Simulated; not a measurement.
**HfPt: eigenvalues along the path**

```
Hf Pt
1.0
     3.32978    0.00000    0.00000
     0.00000    3.32978    0.00000
     0.00000    0.00000    3.32978
Hf Pt
1 1
Direct
  0.00000 0.00000 0.00000
  0.50000 0.50000 0.50000
```

Atom numbers follow the list: Hf1, Pt2.

Structure from Materials Project entry mp-11455 (possibly hypothetical), not relaxed further.

No spin–orbit coupling, which matters for the heavy atoms here.

Method: DFT, r2SCAN, all-electron LAPW, scalar-relativistic.

Sampling and basis: a Γ-centred 11×11×11 k mesh, Fermi–Dirac smearing of 0.03 eV, basis error target 0.25 meV/atom, no spin polarisation.

Path points, in fractions of the reciprocal vectors: Γ (0.000, 0.000, 0.000), X (0.000, 0.500, 0.000), M (0.500, 0.500, 0.000), R (0.500, 0.500, 0.500). Levels in eV from the Fermi level; bands 29 to 49, counted from the lowest band of the run. The gap is zero.

```
# k(1/Å) point b29 b30 b31 b32 b33 b34 b35 b36 b37 b38 b39 b40 b41 b42 b43 b44 b45 b46 b47 b48 b49
0.000 Γ -13.02 -13.02 -13.02 -13.02 -13.02 -13.02 -13.00 -9.55 -5.93 -5.93 -3.41 -3.41 -3.41 1.21 1.21 4.72 4.72 4.72 6.95 6.95 6.95
0.118 - -13.02 -13.02 -13.02 -13.02 -13.02 -13.02 -13.00 -9.47 -5.90 -5.88 -3.42 -3.42 -3.39 1.13 1.23 4.32 4.32 4.68 6.61 7.44 7.44
0.236 - -13.03 -13.02 -13.02 -13.02 -13.02 -13.02 -13.01 -9.23 -5.80 -5.73 -3.45 -3.45 -3.34 0.91 1.26 3.57 3.57 4.55 5.82 8.45 8.45
0.354 - -13.03 -13.03 -13.02 -13.02 -13.01 -13.01 -13.01 -8.83 -5.64 -5.51 -3.50 -3.50 -3.26 0.58 1.19 2.82 2.82 4.37 5.03 9.65 9.65
0.472 - -13.03 -13.03 -13.02 -13.02 -13.01 -13.01 -13.01 -8.31 -5.44 -5.26 -3.55 -3.55 -3.17 0.17 0.85 2.16 2.16 4.15 4.57 10.93 10.93
0.590 - -13.04 -13.04 -13.02 -13.02 -13.01 -13.01 -13.01 -7.68 -5.21 -5.03 -3.59 -3.59 -3.07 -0.25 0.20 1.61 1.61 3.93 4.57 12.28 12.28
0.708 - -13.04 -13.04 -13.02 -13.02 -13.01 -13.00 -13.00 -7.01 -4.99 -4.89 -3.63 -3.63 -2.98 -0.63 -0.55 1.21 1.21 3.74 4.87 13.66 13.66
0.826 - -13.05 -13.04 -13.02 -13.02 -13.02 -13.00 -13.00 -6.38 -4.91 -4.82 -3.65 -3.65 -2.92 -1.14 -0.90 0.96 0.96 3.61 5.21 13.27 14.49
0.943 X -13.05 -13.04 -13.03 -13.03 -13.02 -13.00 -13.00 -6.08 -4.99 -4.75 -3.66 -3.66 -2.90 -1.36 -1.01 0.88 0.88 3.57 5.37 12.96 14.32
1.061 - -13.05 -13.04 -13.03 -13.02 -13.02 -13.00 -13.00 -6.05 -5.05 -4.74 -3.70 -3.57 -3.01 -1.39 -0.87 0.93 1.04 3.61 5.38 12.79 13.66
1.179 - -13.05 -13.04 -13.03 -13.02 -13.02 -13.00 -13.00 -6.02 -5.23 -4.66 -3.81 -3.32 -3.27 -1.46 -0.51 1.07 1.47 3.72 5.41 12.28 12.55
1.297 - -13.04 -13.03 -13.03 -13.02 -13.02 -13.01 -13.00 -6.03 -5.48 -4.44 -3.97 -3.60 -2.88 -1.54 0.00 1.19 2.06 3.88 5.44 11.45 11.53
1.415 - -13.04 -13.03 -13.03 -13.01 -13.01 -13.01 -13.00 -6.12 -5.74 -4.15 -4.03 -3.93 -2.29 -1.59 0.58 1.21 2.72 4.06 5.45 10.47 10.72
1.533 - -13.04 -13.04 -13.02 -13.01 -13.01 -13.01 -13.00 -6.24 -5.97 -4.33 -4.21 -3.46 -1.62 -1.61 1.05 1.15 3.37 4.23 5.42 9.67 10.04
1.651 - -13.04 -13.04 -13.02 -13.01 -13.01 -13.00 -13.00 -6.36 -6.15 -4.47 -4.42 -2.81 -1.62 -0.92 0.68 1.60 3.95 4.37 5.36 9.11 9.56
1.769 - -13.04 -13.04 -13.02 -13.01 -13.01 -13.00 -13.00 -6.45 -6.26 -4.56 -4.55 -2.22 -1.55 -0.36 0.18 1.84 4.35 4.46 5.31 8.80 9.29
1.887 M -13.04 -13.04 -13.01 -13.01 -13.01 -13.00 -13.00 -6.48 -6.29 -4.59 -4.59 -1.99 -1.42 -0.12 -0.12 1.90 4.49 4.49 5.29 8.72 9.21
2.054 - -13.04 -13.04 -13.02 -13.01 -13.01 -13.00 -13.00 -6.44 -6.20 -4.55 -4.49 -2.34 -1.85 -0.16 0.14 1.80 4.16 4.49 5.32 8.78 9.48
2.221 - -13.04 -13.04 -13.02 -13.02 -13.01 -13.00 -13.00 -6.47 -5.89 -4.43 -4.18 -3.05 -2.76 -0.23 0.58 1.46 3.40 4.48 5.45 8.66 10.60
2.387 - -13.04 -13.03 -13.02 -13.02 -13.01 -13.01 -13.01 -6.76 -5.49 -4.24 -3.81 -3.76 -3.54 -0.19 0.90 1.06 2.60 4.47 5.74 8.43 12.24
2.554 - -13.04 -13.03 -13.02 -13.02 -13.01 -13.01 -13.01 -7.40 -5.29 -4.52 -4.02 -3.80 -3.37 0.16 0.84 1.07 2.13 4.49 6.14 8.17 12.09
2.721 - -13.03 -13.03 -13.02 -13.02 -13.02 -13.02 -13.01 -8.21 -5.42 -5.11 -3.79 -3.68 -3.18 0.65 1.14 1.23 2.23 4.54 6.52 7.90 10.75
2.888 - -13.03 -13.02 -13.02 -13.02 -13.02 -13.02 -13.01 -8.92 -5.66 -5.56 -3.59 -3.52 -3.23 0.88 1.18 2.50 2.93 4.62 6.78 7.61 9.26
3.054 - -13.02 -13.02 -13.02 -13.02 -13.02 -13.02 -13.00 -9.39 -5.86 -5.84 -3.45 -3.43 -3.35 1.11 1.20 3.93 3.99 4.69 6.91 7.25 7.80
3.221 Γ -13.02 -13.02 -13.02 -13.02 -13.02 -13.02 -13.00 -9.55 -5.93 -5.93 -3.41 -3.41 -3.41 1.21 1.21 4.72 4.72 4.72 6.95 6.95 6.95
3.426 - -13.02 -13.02 -13.02 -13.02 -13.02 -13.02 -13.00 -9.31 -5.81 -5.81 -3.47 -3.47 -3.32 1.14 1.14 3.40 4.29 4.29 7.40 7.40 7.57
3.630 - -13.02 -13.02 -13.02 -13.02 -13.02 -13.02 -13.01 -8.62 -5.45 -5.45 -3.65 -3.65 -3.23 1.03 1.03 1.77 3.46 3.46 7.89 8.25 8.25
3.834 - -13.03 -13.02 -13.02 -13.02 -13.02 -13.02 -13.01 -7.60 -4.95 -4.95 -3.94 -3.94 -3.63 1.02 1.02 1.34 2.68 2.68 7.82 9.02 9.02
4.038 - -13.03 -13.02 -13.02 -13.02 -13.02 -13.01 -13.01 -6.40 -4.42 -4.42 -4.40 -4.23 -4.23 0.85 0.85 2.20 2.41 2.41 7.57 9.50 9.50
4.243 - -13.03 -13.03 -13.03 -13.02 -13.01 -13.01 -13.01 -5.30 -4.77 -4.51 -4.51 -3.87 -3.87 0.17 0.17 2.99 2.99 3.62 6.95 9.65 9.65
4.447 - -13.03 -13.03 -13.03 -13.02 -13.01 -13.01 -13.01 -5.14 -4.65 -4.65 -3.84 -3.38 -3.38 -0.65 -0.65 3.98 3.98 4.46 6.09 9.50 9.50
4.651 - -13.03 -13.03 -13.03 -13.03 -13.00 -13.00 -13.00 -4.88 -4.70 -4.70 -2.93 -2.90 -2.90 -1.44 -1.44 3.05 4.99 4.99 7.15 9.06 9.06
4.855 R -13.03 -13.03 -13.03 -13.03 -13.00 -13.00 -13.00 -4.71 -4.71 -4.71 -2.53 -2.53 -2.53 -1.93 -1.93 2.26 5.47 5.47 8.21 8.75 8.75
5.022 - -13.03 -13.03 -13.03 -13.03 -13.00 -13.00 -13.00 -4.83 -4.71 -4.70 -2.96 -2.94 -2.40 -1.80 -1.47 2.81 5.00 5.28 7.55 8.33 9.29
5.189 - -13.03 -13.03 -13.03 -13.02 -13.01 -13.01 -13.00 -5.09 -4.74 -4.67 -3.65 -3.48 -2.15 -1.69 -0.80 4.02 4.17 4.77 7.04 7.39 9.80
5.356 - -13.03 -13.02 -13.02 -13.02 -13.01 -13.01 -13.01 -5.32 -4.89 -4.60 -4.11 -3.92 -2.03 -1.63 -0.17 2.93 4.28 5.70 6.48 6.68 9.91
5.523 - -13.04 -13.02 -13.02 -13.02 -13.02 -13.01 -13.01 -5.44 -5.26 -4.48 -4.26 -4.14 -2.18 -1.59 0.33 1.83 4.03 4.82 6.25 8.07 10.21
5.689 - -13.04 -13.03 -13.02 -13.02 -13.02 -13.01 -13.00 -5.62 -5.43 -4.50 -4.29 -3.91 -2.56 -1.54 0.65 0.81 3.53 3.93 5.81 10.00 10.86
5.856 - -13.04 -13.04 -13.02 -13.02 -13.02 -13.00 -13.00 -5.87 -5.30 -4.65 -4.03 -3.52 -3.04 -1.48 -0.09 0.81 2.29 3.81 5.51 11.61 11.91
6.023 - -13.05 -13.04 -13.02 -13.02 -13.02 -13.00 -13.00 -6.03 -5.10 -4.73 -3.78 -3.47 -3.10 -1.41 -0.75 0.87 1.30 3.65 5.39 12.62 13.26
6.190 X -13.05 -13.04 -13.03 -13.03 -13.02 -13.00 -13.00 -6.08 -4.99 -4.75 -3.66 -3.66 -2.90 -1.36 -1.01 0.88 0.88 3.57 5.37 12.96 14.32
7.524 R -13.03 -13.03 -13.03 -13.03 -13.00 -13.00 -13.00 -4.71 -4.71 -4.71 -2.53 -2.53 -2.53 -1.93 -1.93 2.26 5.47 5.47 8.21 8.75 8.75
7.642 - -13.03 -13.03 -13.03 -13.03 -13.00 -13.00 -13.00 -4.77 -4.71 -4.71 -3.01 -2.46 -2.46 -1.93 -1.66 2.54 5.14 5.46 7.91 8.53 8.53
7.760 - -13.03 -13.03 -13.03 -13.02 -13.01 -13.01 -13.00 -4.94 -4.71 -4.71 -3.76 -2.25 -2.25 -1.94 -1.42 3.31 4.43 5.44 7.84 7.98 7.98
7.878 - -13.03 -13.03 -13.02 -13.02 -13.01 -13.01 -13.00 -5.20 -4.70 -4.70 -4.51 -1.95 -1.92 -1.92 -1.33 3.68 4.39 5.41 7.27 7.27 7.95
7.996 - -13.03 -13.03 -13.02 -13.02 -13.01 -13.01 -13.00 -5.51 -5.19 -4.68 -4.68 -1.96 -1.51 -1.51 -1.32 3.03 5.38 5.61 6.51 6.51 8.14
8.114 - -13.04 -13.04 -13.02 -13.01 -13.01 -13.01 -13.00 -5.81 -5.74 -4.66 -4.66 -1.97 -1.35 -1.05 -1.05 2.53 5.35 5.77 5.77 6.85 8.36
8.232 - -13.04 -13.04 -13.01 -13.01 -13.01 -13.00 -13.00 -6.14 -6.07 -4.63 -4.63 -1.98 -1.39 -0.60 -0.60 2.18 5.13 5.13 5.32 8.00 8.54
8.350 - -13.04 -13.04 -13.01 -13.01 -13.01 -13.00 -13.00 -6.39 -6.24 -4.60 -4.60 -1.99 -1.41 -0.26 -0.26 1.97 4.67 4.67 5.30 8.67 8.87
8.467 M -13.04 -13.04 -13.01 -13.01 -13.01 -13.00 -13.00 -6.48 -6.29 -4.59 -4.59 -1.99 -1.42 -0.12 -0.12 1.90 4.49 4.49 5.29 8.72 9.21
```

Timing: the run behind this (2 atoms in its input) needed 36 s of wall time on one thread (processor not recorded). The command was `dft run input.yaml --threads 1 --pin off --max-ram 2048MiB --backend cpu --events-out ev --progress --plain --runs-dir out`. The program was a development build.
